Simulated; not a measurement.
**Electron masses and the choice of a transistor channel**

Plane-wave DFT, PBEsol, scalar-relativistic PAW potentials, cutoff 420 eV, no spin-orbit coupling; no spin polarisation. Relaxed crystals whose conduction band edge is a single valley at Γ; masses by central differences along the Cartesian axes of the standard setting. A star marks a structure that wasn't matched here to a measured phase, so it may never have been made and needn't be stable; unstarred phases aren't always the most stable ones.

```tsv
crystal	gap (eV)	gap kind	m_x	m_y	m_z (mₑ)
ZnSe (F-43m)	1.24	direct	0.0923	0.0923	0.0923
GaN (P6_3mc)	1.88	direct	0.173	0.173	0.156
InGa₂N₃ (Cmc2_1)*	1.00	direct	0.111	0.11	0.106
AlGaAs₂ (R3m)*	0.82	direct	0.0554	0.0554	0.0818
```

Question: Take a film 7 nm thick, normal along z, current along x, at 300 K. Work out the injection velocity, the density-of-states capacitance and the confinement shift.

Answer: For a non-degenerate gas v_T = √(2k_BT/πm_x) = 5.38×10⁶ cm/s ÷ √(m_x/mₑ); one valley with both spins has C_Q = e²√(m_x m_y)/πħ² = 66.9 μF/cm² × √(m_x m_y)/mₑ; hard walls lift the first subband by ħ²π²/(2m_z t²) = 376 meV nm² ÷ (t² m_z/mₑ).
| crystal | v_T (10⁷ cm/s) | C_Q (μF/cm²) | shift (meV) |
| --- | --- | --- | --- |
| ZnSe (F-43m) | 1.77 | 6.2 | 83 |
| GaN (P6_3mc) | 1.29 | 11.6 | 49 |
| InGa₂N₃ (Cmc2_1)* | 1.61 | 7.4 | 72 |
| AlGaAs₂ (R3m)* | 2.29 | 3.7 | 94 |

Question: With a gate oxide of 1 nm equivalent thickness (3.45 μF/cm²), which gives the most current per gate overdrive in the ballistic limit?

Answer: The gate capacitance is the series value C_G = 1/(1/C_ox + 1/C_Q), and the current goes as C_G v_T: AlGaAs₂ (R3m)* 1.00, ZnSe (F-43m) 0.96, InGa₂N₃ (Cmc2_1)* 0.93, GaN (P6_3mc) 0.84 (relative). For an isotropic mass C_G v_T peaks where C_Q = C_ox, at about 0.05 mₑ. This measure doesn't part those within 10 % of the top value: AlGaAs₂ (R3m)*, ZnSe (F-43m), InGa₂N₃ (Cmc2_1)*. C_Q is the degenerate value and v_T the non-degenerate one; at high drain bias only forward-going states fill, which halves C_Q, while degeneracy raises the velocity, so values within about 10 % of each other aren't ranked. Scattering and the charge centroid are left out, and so are side valleys, which confinement lifts less and can make the lowest. Semilocal functionals give gaps too small and so, as a rule, masses too light.

Cost: about 13 core-minutes for the runs cited, on Arm Neoverse V2, Arm Neoverse N1, Intel Xeon Platinum 8375C (Ice Lake) and other processors (shared hosts).